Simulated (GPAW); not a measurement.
# MgB2 (P6/mmm) in GPAW: a series of runs

The runs below take MgB2 through relaxation of cell and atoms, with PBEsol+D4, revPBE.

Everything below comes from runs of GPAW 26.7.0. Logs are shortened: lines on timing, memory, paths and dates and some standing lists are left out, and cuts for length are marked. The log counts tension as positive stress, the text compression.

### 1 The structure

The structure is hexagonal, space group P6/mmm (No. 191). Conventional cell: a = 3.085 Å, b = 3.085 Å, c = 3.523 Å, α = 90.00°, β = 90.00°, γ = 120.00°. Mg (site symmetry 6/mmm) is surrounded by 12 B at 2.51 Å. B (site symmetry -6m2) is surrounded by 3 B at 1.78 Å.

### 2 Relaxation of cell and atoms, PBEsol+D4

Contents of run.py:

```python
from ase.calculators.mixing import SumCalculator
from ase.filters import FrechetCellFilter
from ase.io import read, write
from ase.optimize import LBFGS
from dftd4.ase import DFTD4
from gpaw import GPAW, PW, setup_paths

setup_paths.insert(0, '.')

atoms = read('POSCAR')

calc = GPAW(mode=PW(800),
            xc='PBEsol',
            kpts={'size': (10, 10, 8), 'gamma': True},
            occupations={'name': 'fermi-dirac', 'width': 0.05},
            nbands=17,
            convergence={'density': 1e-05, 'forces': 0.0001},
            maxiter=150,
            txt='gpaw.txt')
atoms.calc = SumCalculator([calc, DFTD4(method='pbesol')])
opt = LBFGS(FrechetCellFilter(atoms), trajectory='relax.traj', logfile='-')
done = opt.run(fmax=0.01, steps=60)
calc.write('gs.gpw')
write('result.traj', atoms)
print('Converged:', done)
print('Cell:', atoms.cell.cellpar().round(4))
print('Volume:', round(atoms.get_volume(), 4))
print(atoms.get_scaled_positions().round(5))
```

Contents of POSCAR:

```
MgB2
1.0
    3.0850000000      0.0000000000      0.0000000000
   -1.5425000000      2.6716883707      0.0000000000
    0.0000000000      0.0000000000      3.5230000000
Mg B
1 2
Direct
    0.0000000000      0.0000000000      0.0000000000
    0.6666666667      0.3333333333      0.5000000000
    0.3333333333      0.6666666667      0.5000000000
```

Potentials or basis: PAW data sets generated in the run's folder for this functional, pw.

The run is started by

```console
$ gpaw-setup -f PBEsol B Mg
$ OMP_NUM_THREADS=1 python run.py
```

gpaw.txt:

```text
__  _  _
 | _ |_)|_||  |
 |__||  | ||/\| - 26.7.0

Input parameters:
  mode=PW(ecut=800.0),
  convergence={'density': 1e-05, 'forces': 0.0001},
  kpts=MonkhorstPack(size=(10, 10, 8), gamma=True),
  maxiter=150,
  nbands=17,
  occupations=Occupations(name='fermi-dirac', width=0.05),
  xc=XC(name='PBEsol')

Diagonalizing LCAO Hamiltonian
Converting LCAO to pw mode

         B  B

       Mg

Atoms  # Å, Bohr magnetons
|   | symbol |         x |        y |        z |    initial magnetic moments |
|---|--------|-----------|----------|----------|-----------------------------|
| 0 |     Mg |  0.000000 | 0.000000 | 0.000000 | ( 0.0000,  0.0000,  0.0000) |
| 1 |      B |  1.542500 | 0.890563 | 1.761500 | ( 0.0000,  0.0000,  0.0000) |
| 2 |      B | -0.000000 | 1.781126 | 1.761500 | ( 0.0000,  0.0000,  0.0000) |

Unit cell  # Å
| periodic |         x |        y |        z |  lengths |     angles |
|----------|-----------|----------|----------|----------|------------|
|      yes |  3.085000 | 0.000000 | 0.000000 | 3.085000 |  90.000000 |
|      yes | -1.542500 | 2.671688 | 0.000000 | 3.085000 |  90.000000 |
|      yes |  0.000000 | 0.000000 | 3.523000 | 3.523000 | 120.000000 |

Number of symmetries: 24
Symmetry operations  # r_c * U_cc + t_c -> r_c
|    | kind |            matrix            |
|----|------|------------------------------|
|  0 |  σ   |  1, 1, 0,  0,-1, 0,  0, 0, 1 |
|  1 |  C2  |  1, 1, 0,  0,-1, 0,  0, 0,-1 |
|  2 |  C6  |  1, 1, 0, -1, 0, 0,  0, 0, 1 |
|  3 |  S6  |  1, 1, 0, -1, 0, 0,  0, 0,-1 |
|  4 |  E   |  1, 0, 0,  0, 1, 0,  0, 0, 1 |
|  5 |  σ   |  1, 0, 0,  0, 1, 0,  0, 0,-1 |
|  6 |  σ   |  1, 0, 0, -1,-1, 0,  0, 0, 1 |
|  7 |  C2  |  1, 0, 0, -1,-1, 0,  0, 0,-1 |
|  8 |  σ   |  0, 1, 0,  1, 0, 0,  0, 0, 1 |
|  9 |  C2  |  0, 1, 0,  1, 0, 0,  0, 0,-1 |
| 10 |  C3  |  0, 1, 0, -1,-1, 0,  0, 0, 1 |
| 11 |  S3  |  0, 1, 0, -1,-1, 0,  0, 0,-1 |
| 12 |  C6  |  0,-1, 0,  1, 1, 0,  0, 0, 1 |
| 13 |  S6  |  0,-1, 0,  1, 1, 0,  0, 0,-1 |
| 14 |  σ   |  0,-1, 0, -1, 0, 0,  0, 0, 1 |
| 15 |  C2  |  0,-1, 0, -1, 0, 0,  0, 0,-1 |
| 16 |  σ   | -1, 0, 0,  1, 1, 0,  0, 0, 1 |
[... 192 lines left out ...]
No gap
No difference between direct/indirect transitions

Stress tensor  # eV/Ang^3
|        x |        y |        z |
|----------|----------|----------|
| 0.018918 | 0.000000 | 0.000000 |
| 0.000000 | 0.018918 | 0.000000 |
| 0.000000 | 0.000000 | 0.019503 |

Forces  # eV/Ang
|        x |        y |       z |
|----------|----------|---------|
|  0.00000 | -0.00000 | 0.00000 |  # Mg   0
|  0.00000 |  0.00000 | 0.00000 |  # B    1
| -0.00000 |  0.00000 | 0.00000 |  # B    2

Diagonalizing LCAO Hamiltonian
Converting LCAO to pw mode

         B  B

       Mg

Atoms  # Å, Bohr magnetons
|   | symbol |         x |        y |        z |    initial magnetic moments |
|---|--------|-----------|----------|----------|-----------------------------|
| 0 |     Mg | -0.000000 | 0.000000 | 0.000000 | ( 0.0000,  0.0000,  0.0000) |
| 1 |      B |  1.540234 | 0.889254 | 1.758634 | ( 0.0000,  0.0000,  0.0000) |
| 2 |      B |  0.000000 | 1.778509 | 1.758634 | ( 0.0000,  0.0000,  0.0000) |

Unit cell  # Å
| periodic |         x |         y |         z |  lengths |     angles |
|----------|-----------|-----------|-----------|----------|------------|
|      yes |  3.080467 |  0.000000 |  0.000000 | 3.080467 |  90.000000 |
|      yes | -1.540234 |  2.667763 | -0.000000 | 3.080467 |  90.000000 |
|      yes |  0.000000 | -0.000000 |  3.517268 | 3.517268 | 119.999996 |
[... 198 lines left out ...]
No gap
No difference between direct/indirect transitions

Stress tensor  # eV/Ang^3
|        x |        y |        z |
|----------|----------|----------|
| 0.014293 | 0.000000 | 0.000000 |
| 0.000000 | 0.014293 | 0.000000 |
| 0.000000 | 0.000000 | 0.016322 |

Forces  # eV/Ang
|        x |        y |       z |
|----------|----------|---------|
| -0.00000 |  0.00000 | 0.00000 |  # Mg   0
|  0.00001 | -0.00000 | 0.00000 |  # B    1
| -0.00001 |  0.00000 | 0.00000 |  # B    2

Interpolating wave functions to new cell

         B  B

       Mg

Atoms  # Å, Bohr magnetons
|   | symbol |         x |        y |        z |    initial magnetic moments |
|---|--------|-----------|----------|----------|-----------------------------|
| 0 |     Mg | -0.000000 | 0.000000 | 0.000000 | ( 0.0000,  0.0000,  0.0000) |
| 1 |      B |  1.524623 | 0.880241 | 1.737645 | ( 0.0000,  0.0000,  0.0000) |
| 2 |      B | -0.000000 | 1.760482 | 1.737645 | ( 0.0000,  0.0000,  0.0000) |

Unit cell  # Å
| periodic |         x |         y |         z |  lengths |     angles |
|----------|-----------|-----------|-----------|----------|------------|
|      yes |  3.049243 |  0.000001 | -0.000000 | 3.049243 |  90.000000 |
|      yes | -1.524621 |  2.640722 |  0.000000 | 3.049243 |  90.000000 |
|      yes | -0.000000 | -0.000000 |  3.475290 | 3.475290 | 119.999962 |
[... 196 lines left out ...]
No gap
No difference between direct/indirect transitions

Stress tensor  # eV/Ang^3
|         x |         y |         z |
|-----------|-----------|-----------|
| -0.020195 |  0.000001 |  0.000000 |
|  0.000001 | -0.020194 |  0.000000 |
|  0.000000 |  0.000000 | -0.008468 |

Forces  # eV/Ang
|        x |        y |       z |
|----------|----------|---------|
| -0.00000 |  0.00000 | 0.00000 |  # Mg   0
|  0.00000 | -0.00000 | 0.00000 |  # B    1
| -0.00000 |  0.00000 | 0.00000 |  # B    2

Interpolating wave functions to new cell

         B  B

       Mg

Atoms  # Å, Bohr magnetons
|   | symbol |         x |         y |        z |    initial magnetic moments |
|---|--------|-----------|-----------|----------|-----------------------------|
| 0 |     Mg | -0.000000 | -0.000000 | 0.000000 | ( 0.0000,  0.0000,  0.0000) |
| 1 |      B |  1.525252 |  0.880604 | 1.737298 | ( 0.0000,  0.0000,  0.0000) |
| 2 |      B | -0.000000 |  1.761209 | 1.737298 | ( 0.0000,  0.0000,  0.0000) |

Unit cell  # Å
| periodic |         x |         y |         z |  lengths |     angles |
|----------|-----------|-----------|-----------|----------|------------|
|      yes |  3.050501 |  0.000001 | -0.000000 | 3.050501 |  90.000000 |
|      yes | -1.525250 |  2.641812 |  0.000000 | 3.050501 |  90.000000 |
|      yes | -0.000000 | -0.000000 |  3.474597 | 3.474597 | 119.999961 |
[... 194 lines left out ...]
No gap
No difference between direct/indirect transitions

Stress tensor  # eV/Ang^3
|         x |         y |         z |
|-----------|-----------|-----------|
| -0.019010 |  0.000001 |  0.000000 |
|  0.000001 | -0.019009 |  0.000000 |
|  0.000000 |  0.000000 | -0.008425 |

Forces  # eV/Ang
|        x |        y |       z |
|----------|----------|---------|
| -0.00000 |  0.00000 | 0.00000 |  # Mg   0
|  0.00000 | -0.00000 | 0.00000 |  # B    1
| -0.00000 |  0.00000 | 0.00000 |  # B    2

Interpolating wave functions to new cell

         B  B

       Mg

Atoms  # Å, Bohr magnetons
|   | symbol |         x |         y |        z |    initial magnetic moments |
|---|--------|-----------|-----------|----------|-----------------------------|
| 0 |     Mg |  0.000000 | -0.000000 | 0.000000 | ( 0.0000,  0.0000,  0.0000) |
| 1 |      B |  1.529158 |  0.882859 | 1.730417 | ( 0.0000,  0.0000,  0.0000) |
| 2 |      B | -0.000000 |  1.765720 | 1.730417 | ( 0.0000,  0.0000,  0.0000) |

Unit cell  # Å
| periodic |         x |         y |         z |  lengths |     angles |
|----------|-----------|-----------|-----------|----------|------------|
|      yes |  3.058313 |  0.000002 | -0.000000 | 3.058313 |  90.000000 |
|      yes | -1.529155 |  2.648578 |  0.000000 | 3.058313 |  90.000000 |
|      yes | -0.000000 | -0.000000 |  3.460835 | 3.460835 | 119.999940 |
[... 196 lines left out ...]
No gap
No difference between direct/indirect transitions

Stress tensor  # eV/Ang^3
|         x |         y |         z |
|-----------|-----------|-----------|
| -0.012680 |  0.000001 |  0.000000 |
|  0.000001 | -0.012679 |  0.000000 |
|  0.000000 |  0.000000 | -0.012481 |

Forces  # eV/Ang
|        x |        y |       z |
|----------|----------|---------|
|  0.00000 |  0.00000 | 0.00000 |  # Mg   0
| -0.00000 |  0.00000 | 0.00000 |  # B    1
|  0.00000 | -0.00000 | 0.00000 |  # B    2

Interpolating wave functions to new cell

         B  B

       Mg

Atoms  # Å, Bohr magnetons
|   | symbol |         x |         y |        z |    initial magnetic moments |
|---|--------|-----------|-----------|----------|-----------------------------|
| 0 |     Mg |  0.000000 | -0.000000 | 0.000000 | ( 0.0000,  0.0000,  0.0000) |
| 1 |      B |  1.529455 |  0.883031 | 1.726791 | ( 0.0000,  0.0000,  0.0000) |
| 2 |      B | -0.000000 |  1.766063 | 1.726791 | ( 0.0000,  0.0000,  0.0000) |

Unit cell  # Å
| periodic |         x |         y |         z |  lengths |     angles |
|----------|-----------|-----------|-----------|----------|------------|
|      yes |  3.058907 |  0.000002 | -0.000000 | 3.058907 |  90.000000 |
|      yes | -1.529452 |  2.649092 |  0.000000 | 3.058907 |  90.000000 |
|      yes | -0.000000 | -0.000000 |  3.453582 | 3.453582 | 119.999932 |
[... 195 lines left out ...]
No gap
No difference between direct/indirect transitions

Stress tensor  # eV/Ang^3
|         x |         y |         z |
|-----------|-----------|-----------|
| -0.012825 |  0.000001 |  0.000000 |
|  0.000001 | -0.012823 |  0.000000 |
|  0.000000 |  0.000000 | -0.015675 |

Forces  # eV/Ang
|        x |        y |       z |
|----------|----------|---------|
| -0.00000 |  0.00000 | 0.00000 |  # Mg   0
| -0.00000 |  0.00000 | 0.00000 |  # B    1
|  0.00000 | -0.00000 | 0.00000 |  # B    2

Interpolating wave functions to new cell

         B  B

       Mg

Atoms  # Å, Bohr magnetons
|   | symbol |         x |         y |         z |    initial magnetic moments |
|---|--------|-----------|-----------|-----------|-----------------------------|
| 0 |     Mg |  0.000000 | -0.000000 | -0.000000 | ( 0.0000,  0.0000,  0.0000) |
| 1 |      B |  1.529058 |  0.882802 |  1.725552 | ( 0.0000,  0.0000,  0.0000) |
| 2 |      B | -0.000000 |  1.765604 |  1.725552 | ( 0.0000,  0.0000,  0.0000) |

Unit cell  # Å
| periodic |         x |         y |         z |  lengths |     angles |
|----------|-----------|-----------|-----------|----------|------------|
|      yes |  3.058113 |  0.000002 | -0.000000 | 3.058113 |  90.000000 |
|      yes | -1.529055 |  2.648404 |  0.000000 | 3.058113 |  90.000000 |
|      yes | -0.000000 | -0.000000 |  3.451104 | 3.451104 | 119.999931 |
[... 195 lines left out ...]
No gap
No difference between direct/indirect transitions

Stress tensor  # eV/Ang^3
|         x |         y |         z |
|-----------|-----------|-----------|
| -0.013893 |  0.000001 |  0.000000 |
|  0.000001 | -0.013892 |  0.000000 |
|  0.000000 |  0.000000 | -0.017017 |

Forces  # eV/Ang
|        x |        y |       z |
|----------|----------|---------|
| -0.00000 |  0.00000 | 0.00000 |  # Mg   0
| -0.00000 |  0.00000 | 0.00000 |  # B    1
|  0.00000 | -0.00000 | 0.00000 |  # B    2

# Writing to gs.gpw (mode='')
```

Run time: 5 min. Hardware: 1 thread of Arm Neoverse V1, shared host; peak memory 0.37 GiB.

What came out:

```
Free energy                            : -16.8136 eV
Relaxed volume                         : 9.32 Å³/atom
Relaxed cell                           : a = 3.058 Å, b = 3.058 Å, c = 3.451 Å, α = 90.00°, β = 90.00°, γ = 120.00°
Space group after relaxing (to 0.05 Å) : P6/mmm (No. 191)
Energy gained by relaxing              : 5.9 meV/atom
Ionic steps                            : 7
Pressure after relaxing                : 0.0 GPa
Band gap on the k mesh                 : none (metal or under the smearing width)
Dispersion energy per atom             : -0.129 eV
```

Step by step:
| step | energy change (eV) | largest force (eV/Å) | pressure (GPa) | volume (Å³) |
| --- | --- | --- | --- | --- |
| 1 | 0.0000 | 0.0000 | -5.29 | 29.04 |
| 2 | -0.0039 | 0.0000 | -4.65 | 28.90 |
| 3 | -0.0161 | 0.0000 | 0.21 | 27.98 |
| 4 | -0.0163 | 0.0000 | 0.08 | 28.00 |
| 5 | -0.0175 | 0.0000 | -0.38 | 28.03 |
| 6 | -0.0177 | 0.0000 | -0.20 | 27.99 |
| 7 | -0.0177 | 0.0000 | -0.02 | 27.95 |

Final structure:
```
Mg B
1.0
     3.05811    0.00000    0.00000
    -1.52905    2.64840    0.00000
     0.00000    0.00000    3.45110
Mg B
1 2
Direct
  0.00000 0.00000 0.00000
  0.66667 0.33333 0.50000
  0.33333 0.66667 0.50000
```

Caveat: the real-space grid changes only in steps as the cell moves; pairwise dispersion overbinds metals, which lowers pressure and volume.

### 3 Relaxation of cell and atoms, revPBE

Contents of run.py:

```python
from ase.filters import FrechetCellFilter
from ase.io import read, write
from ase.optimize import BFGS
from gpaw import GPAW, PW

atoms = read('MgB2.xyz')

calc = GPAW(mode=PW(800),
            xc='revPBE',
            kpts={'size': (10, 10, 8), 'gamma': True},
            occupations={'name': 'fermi-dirac', 'width': 0.05},
            nbands=17,
            convergence={'density': 1e-05, 'forces': 0.0001},
            maxiter=150,
            txt='gpaw.txt')
atoms.calc = calc
opt = BFGS(FrechetCellFilter(atoms), trajectory='relax.traj', logfile='-')
done = opt.run(fmax=0.02, steps=40)
calc.write('gs.gpw')
write('result.traj', atoms)
print('Converged:', done)
print('Cell:', atoms.cell.cellpar().round(4))
print('Volume:', round(atoms.get_volume(), 4))
print(atoms.get_scaled_positions().round(5))
```

Contents of MgB2.xyz:

```xyz
3
Lattice="3.0850000000 0.0000000000 0.0000000000 -1.5425000000 2.6716883707 0.0000000000 0.0000000000 0.0000000000 3.5230000000" Properties=species:S:1:pos:R:3 pbc="T T T"
Mg     0.0000000000      0.0000000000      0.0000000000
B      1.5425000002      0.8905627901      1.7615000000
B     -0.0000000002      1.7811255806      1.7615000000
```

Potentials or basis: the program's PAW data sets (release 1.2.1) made for this functional, pw.

The run is started by

```console
$ OMP_NUM_THREADS=1 python run.py
```

gpaw.txt:

```text
__  _  _
 | _ |_)|_||  |
 |__||  | ||/\| - 26.7.0

Input parameters:
  mode=PW(ecut=800.0),
  convergence={'density': 1e-05, 'forces': 0.0001},
  kpts=MonkhorstPack(size=(10, 10, 8), gamma=True),
  maxiter=150,
  nbands=17,
  occupations=Occupations(name='fermi-dirac', width=0.05),
  xc=XC(name='revPBE')

Diagonalizing LCAO Hamiltonian
Converting LCAO to pw mode

         B  B

       Mg

Atoms  # Å, Bohr magnetons
|   | symbol |         x |        y |        z |    initial magnetic moments |
|---|--------|-----------|----------|----------|-----------------------------|
| 0 |     Mg |  0.000000 | 0.000000 | 0.000000 | ( 0.0000,  0.0000,  0.0000) |
| 1 |      B |  1.542500 | 0.890563 | 1.761500 | ( 0.0000,  0.0000,  0.0000) |
| 2 |      B | -0.000000 | 1.781126 | 1.761500 | ( 0.0000,  0.0000,  0.0000) |

Unit cell  # Å
| periodic |         x |        y |        z |  lengths |     angles |
[... 492 lines left out ...]
| 1 |      B |  1.547970 |  0.893721 |  1.766500 | ( 0.0000,  0.0000,  0.0000) |
| 2 |      B | -0.000000 |  1.787442 |  1.766500 | ( 0.0000,  0.0000,  0.0000) |

Unit cell  # Å
| periodic |         x |         y |         z |  lengths |     angles |
|----------|-----------|-----------|-----------|----------|------------|
|      yes |  3.095941 |  0.000000 | -0.000000 | 3.095941 |  90.000000 |
|      yes | -1.547970 |  2.681163 | -0.000000 | 3.095941 |  90.000000 |
|      yes | -0.000000 | -0.000000 |  3.532999 | 3.532999 | 120.000000 |

Number of symmetries: 24
Symmetry operations  # r_c * U_cc + t_c -> r_c
|    | kind |            matrix            |
|----|------|------------------------------|
|  0 |  σ   |  1, 1, 0,  0,-1, 0,  0, 0, 1 |
|  1 |  C2  |  1, 1, 0,  0,-1, 0,  0, 0,-1 |
|  2 |  C6  |  1, 1, 0, -1, 0, 0,  0, 0, 1 |
|  3 |  S6  |  1, 1, 0, -1, 0, 0,  0, 0,-1 |
|  4 |  E   |  1, 0, 0,  0, 1, 0,  0, 0, 1 |
|  5 |  σ   |  1, 0, 0,  0, 1, 0,  0, 0,-1 |
|  6 |  σ   |  1, 0, 0, -1,-1, 0,  0, 0, 1 |
|  7 |  C2  |  1, 0, 0, -1,-1, 0,  0, 0,-1 |
|  8 |  σ   |  0, 1, 0,  1, 0, 0,  0, 0, 1 |
[... 198 lines left out ...]
No gap
No difference between direct/indirect transitions

Stress tensor  # eV/Ang^3
|        x |        y |         z |
|----------|----------|-----------|
| 0.000544 | 0.000000 |  0.000000 |
| 0.000000 | 0.000544 |  0.000000 |
| 0.000000 | 0.000000 | -0.001652 |

Forces  # eV/Ang
|       x |        y |       z |
|---------|----------|---------|
| 0.00000 |  0.00000 | 0.00000 |  # Mg   0
| 0.00000 |  0.00000 | 0.00000 |  # B    1
| 0.00000 | -0.00000 | 0.00000 |  # B    2

# Writing to gs.gpw (mode='')
```

stdout:

```text
Step          Energy          fmax
BFGS:    0      -14.569241        0.101667
BFGS:    1      -14.569654        0.086991
BFGS:    2      -14.571045        0.016153
Converged: True
Cell: [  3.0959   3.0959   3.533   90.      90.     120.    ]
Volume: 29.3265
[[0.      0.      0.     ]
 [0.66667 0.33333 0.5    ]
 [0.33333 0.66667 0.5    ]]
```

Wall time 84 s (1 thread of Arm Neoverse V1, shared host); peak memory 0.23 GiB.

Results:

| Item | Value |
| --- | --- |
| Free energy | -14.5710 eV |
| Relaxed volume | 9.78 Å³/atom |
| Relaxed cell | a = 3.096 Å, b = 3.096 Å, c = 3.533 Å, α = 90.00°, β = 90.00°, γ = 120.00° |
| Space group after relaxing (to 0.05 Å) | P6/mmm (No. 191) |
| Energy gained by relaxing | 0.6 meV/atom |
| Ionic steps | 3 |
| Pressure after relaxing | 0.0 GPa |
| Band gap on the k mesh | none (metal or under the smearing width) |

Stress tensor (GPa, compression positive):
```
-0.09  0.00  0.00
 0.00 -0.09  0.00
 0.00  0.00  0.26
```

Step by step:
```csv
step,energy change (eV),largest force (eV/Å),pressure (GPa),volume (Å³)
1,0.0000,0.0000,1.55,29.04
2,-0.0004,0.0000,1.34,29.08
3,-0.0019,0.0000,0.03,29.33
```

Final structure:
```cif
data_structure
_symmetry_space_group_name_H-M 'P 1'
_symmetry_Int_Tables_number 1
_cell_length_a 3.0959
_cell_length_b 3.0959
_cell_length_c 3.5330
_cell_angle_alpha 90.000
_cell_angle_beta 90.000
_cell_angle_gamma 120.000
_cell_volume 29.33
loop_
_atom_site_label
_atom_site_type_symbol
_atom_site_fract_x
_atom_site_fract_y
_atom_site_fract_z
_atom_site_occupancy
Mg1 Mg 0.00000 0.00000 0.00000 1
B1 B 0.66667 0.33333 0.50000 1
B2 B 0.33333 0.66667 0.50000 1
```

Caveat: the real-space grid changes only in steps as the cell moves. Zero-point motion and thermal expansion aren't in these numbers.
